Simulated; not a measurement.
Input and command of a calculation (plane waves; scalar-relativistic PAW potentials unless the input names others):

```yaml
crystal:
  lattice:
    - [3.4945185007, 0.0, 0.0]
    - [-1.7472592503, 3.0263417956, 0.0]
    - [0.0, 0.0, 5.9935508884]
  atoms:
    - { symbol: Ca, position: [0.0, 0.0, 0.5] }
    - { symbol: Mg, position: [0.3333333333, 0.6666666667, 0.859825397] }
    - { symbol: Mg, position: [0.6666666667, 0.3333333333, 0.140174603] }
    - { symbol: "N", position: [0.3333333333, 0.6666666667, 0.2329937017] }
    - { symbol: "N", position: [0.6666666667, 0.3333333333, 0.7670062983] }
basis:
  ecutwfc: 500
kpoints:
  mp_grid: { grid: [1, 1, 1] }
hamiltonian:
  xc: r2scan
scf:
  occupations: { method: gaussian, width: 0.02 }
  max_iter: 75
output:
  forces: true
  eigenvalues: true
  stress: true
relax:
  adjacent_minimum: "off"
  f_tol: 0.01
  max_steps: 30
  cell: { stress_tol: 0.1, fix: [volume] }
```

```bash
dft run input.yaml --threads 1 --pin off --max-ram 2560MiB --backend cpu --events-out ev --progress --plain --runs-dir out
```

Abridged log:
```
Basis set: ecut = 500 eV, 1629 PW (Γ), exchange–correlation on 108×108×180 points (64 copies of the dense FFT grid, shifted against one another)
Bands: 25, of which v1, the nominal top of the filled ones, is band 20 counted from 1 (19 counted from 0)
Symmetry: 12 space group operations
k-points: 1
SCF iter   1: F=—  HF=-6440.826706 eV  |F-HF|=—  |Δ(HF+E_count)|=         —  Δρ=6.45e-2  dr2=3.14e0  dr2_τ=8.15e-1  ethr=1.77e-3  ⟨swp⟩=6.0  Hψ=125  notcnv=0
SCF iter   2: F=—  HF=-6440.544123 eV  |F-HF|=—  |Δ(HF+E_count)|=   2.83e-1  Δρ=2.48e-2  dr2=2.72e-1  dr2_τ=7.95e-2  ethr=1.77e-3  ⟨swp⟩=3.0  Hψ=46  notcnv=0  defer=1
SCF iter   3: F=—  HF=-6440.587156 eV  |F-HF|=—  |Δ(HF+E_count)|=   4.30e-2  Δρ=1.30e-2  dr2=8.23e-2  dr2_τ=4.00e-3  ethr=6.81e-4  ⟨swp⟩=2.0  Hψ=28  notcnv=0  defer=1
SCF iter   4: F=—  HF=-6440.606499 eV  |F-HF|=—  |Δ(HF+E_count)|=   1.93e-2  Δρ=1.46e-3  dr2=1.33e-3  dr2_τ=8.31e-5  ethr=2.06e-4  ⟨swp⟩=2.0  Hψ=34  notcnv=0  defer=1
SCF iter   5: F=—  HF=-6440.607145 eV  |F-HF|=—  |Δ(HF+E_count)|=   6.46e-4  Δρ=3.14e-4  dr2=5.32e-5  dr2_τ=4.43e-6  ethr=3.32e-6  ⟨swp⟩=2.0  Hψ=37  notcnv=0  defer=1
SCF iter   6: F=—  HF=-6440.607157 eV  |F-HF|=—  |Δ(HF+E_count)|=   1.16e-5  Δρ=5.20e-5  dr2=1.33e-6  dr2_τ=1.07e-7  ethr=1.33e-7  ⟨swp⟩=3.0  Hψ=41  notcnv=0  defer=1
SCF iter   7: F=-6440.607157 eV  HF=-6440.607157 eV  |F-HF|=1.99e-8  |Δ(HF+E_count)|=   3.53e-7  Δρ=1.13e-5  dr2=7.69e-8  dr2_τ=5.84e-9  ethr=2.50e-10  ⟨swp⟩=10.0  Hψ=154  notcnv=0
SCF 1 converged in 7 iterations: F = -6440.607157 eV  dr2 = 7.69e-8
relax step   1: F+E_penalty+E_count = -6440.60715696 eV  Δ(F+E_penalty+E_count) = +0.000e0 eV  max|allowed force component| = 9.392e-1 eV/Å  Δτ_max = 0.0000 Å  P = +8.704 GPa  Ω = 63.385 Å³  fix = [volume]  reactions: volume +8.704 GPa (7 SCF iters, dr2 threshold 1.00e-7 eV, accepted)
Basis set: ecut = 500 eV, 1641 PW (Γ), exchange–correlation on 108×108×180 points (64 copies of the dense FFT grid, shifted against one another)
Initial density: handed on by an earlier stage of this run
Initial wavefunctions: those handed on with the density
SCF iter   1: F=—  HF=-6441.012828 eV  |F-HF|=—  |Δ(HF+E_count)|=         —  Δρ=1.38e-2  dr2=1.61e-1  dr2_τ=1.66e-1  ethr=4.00e-4  ⟨swp⟩=1.0  Hψ=150  notcnv=0
   ...
SCF iter   3: F=—  HF=-6443.566685 eV  |F-HF|=—  |Δ(HF+E_count)|=   2.09e-5  Δρ=1.15e-4  dr2=3.48e-6  dr2_τ=2.24e-7  ethr=3.62e-8  ⟨swp⟩=2.0  Hψ=31  notcnv=0
SCF iter   4: F=—  HF=-6443.566688 eV  |F-HF|=—  |Δ(HF+E_count)|=   3.11e-6  Δρ=1.47e-5  dr2=1.17e-7  dr2_τ=1.03e-8  ethr=8.70e-9  ⟨swp⟩=2.0  Hψ=33  notcnv=0
SCF iter   5: F=-6443.566688 eV  HF=-6443.566688 eV  |F-HF|=7.59e-9  |Δ(HF+E_count)|=   8.60e-8  Δρ=3.07e-6  dr2=6.21e-9  dr2_τ=3.07e-10  ethr=8.99e-11  ⟨swp⟩=6.0  Hψ=103  notcnv=0
SCF 12 converged in 5 iterations: F = -6443.566688 eV  dr2 = 6.21e-9
relax step  12: F+E_penalty+E_count = -6443.56668794 eV  Δ(F+E_penalty+E_count) = -8.327e-5 eV  max|allowed force component| = 5.599e-4 eV/Å  Δτ_max = 0.0021 Å  P = +7.740 GPa  Ω = 63.385 Å³  energy of the carried Pulay correction = -8.948e-6 eV  fix = [volume]  reactions: volume +7.740 GPa (5 SCF iters, dr2 threshold 3.60e-8 eV, accepted)
SCF iter   1: F=—  HF=-6443.566684 eV  |F-HF|=—  |Δ(HF+E_count)|=         —  Δρ=3.83e-6  dr2=4.77e-9  dr2_τ=3.21e-10  ethr=1.44e-7  ⟨swp⟩=3.0  Hψ=190  notcnv=0
SCF iter   2: F=—  HF=-6443.566688 eV  |F-HF|=—  |Δ(HF+E_count)|=   3.99e-6  Δρ=2.54e-6  dr2=3.50e-9  dr2_τ=4.71e-10  ethr=1.19e-11  ⟨swp⟩=3.0  Hψ=57  notcnv=0
SCF iter   3: F=—  HF=-6443.566688 eV  |F-HF|=—  |Δ(HF+E_count)|=   1.96e-8  Δρ=1.11e-6  dr2=1.17e-9  dr2_τ=3.98e-11  ethr=8.76e-12  ⟨swp⟩=2.0  Hψ=31  notcnv=0
SCF iter   4: F=—  HF=-6443.566688 eV  |F-HF|=—  |Δ(HF+E_count)|=   2.24e-9  Δρ=9.03e-7  dr2=4.85e-10  dr2_τ=6.34e-11  ethr=2.92e-12  ⟨swp⟩=2.0  Hψ=33  notcnv=0
SCF iter   5: F=-6443.566688 eV  HF=-6443.566688 eV  |F-HF|=3.82e-11  |Δ(HF+E_count)|=  1.33e-10  Δρ=1.29e-7  dr2=1.05e-11  dr2_τ=1.05e-12  ethr=1.00e-12  ⟨swp⟩=3.0  Hψ=88  notcnv=0
SCF 13 converged in 5 iterations: F = -6443.566688 eV  dr2 = 1.05e-11
SCF converged after 5 iterations
Free energy (F): -6443.566688 eV
Harris-Foulkes:  -6443.566688 eV  (|F-HF|=3.82e-11)
Internal energy: -6443.566688 eV  (E = F + TS)
E sigma→0 (E₀):  -6443.566688 eV
Fermi energy:    9.983327 eV
--- Forces (eV/Å), atoms counted from 1 ---
  atom   1  Ca     0.00000000     0.00000000     0.00000000
  atom   2  Mg     0.00000000     0.00000000     0.00025767
  atom   3  Mg     0.00000000     0.00000000    -0.00025767
  atom   4  N      0.00000000     0.00000000     0.00047080
  atom   5  N      0.00000000     0.00000000    -0.00047080
--- Stress (GPa, compression-positive) ---
        7.746139       0.000000       0.000000
        0.000000       7.746139       0.000000
        0.000000       0.000000       7.725542
  P = ⅓ Tr σ = 7.7393 GPa (77.393 kbar)
--- Relaxed structure (11 steps of the walk, 11 accepted, 2 SCFs on fresh bases) ---
  F+E_penalty+E_count = -6443.56668795 eV   max|allowed force component| = 4.708e-4 eV/Å   (the final SCF, on the basis selected at the relaxed cell)
  cell:  # Å, volume = 63.3854 Å³
    - [3.78556753, 0.0, 0.0]
    - [-1.89278376, 3.27839764, 0.0]
    - [0.0, 0.0, 5.10736492]
  atoms:
    - { symbol: Ca, position: [0.0, 0.0, 0.5] }
    - { symbol: Mg, position: [0.33333333, 0.66666666, 0.76036658] }
    - { symbol: Mg, position: [0.66666666, 0.33333333, 0.23963341] }
    - { symbol: N, position: [0.33333333, 0.66666666, 0.35107062] }
    - { symbol: N, position: [0.66666666, 0.33333333, 0.64892937] }
```

Task: What is wrong with this input?

Result: The fault is one k-point for a small cell (kpoints.mp_grid.grid: [9, 9, 4] → [1, 1, 1], the first being the value of the sound run). Setting it back cures it. The run converged all the same, with an energy at zero smearing 1.1 eV/atom above the reference's, pressure 7.74 GPa, largest force 0.000 eV/Å, gap on the mesh 1.03 eV, so convergence alone doesn't show that an input is right. A reference run from the same start on usual settings converged, and the end of its own relaxation has pressure 3.58 GPa, largest force 0.002 eV/Å, gap on the mesh 2.97 eV (its cell was held, or driven to that pressure on purpose).

Time: 43 s on 1 thread of Arm Neoverse N1 (shared host), peak memory 0.43 GiB.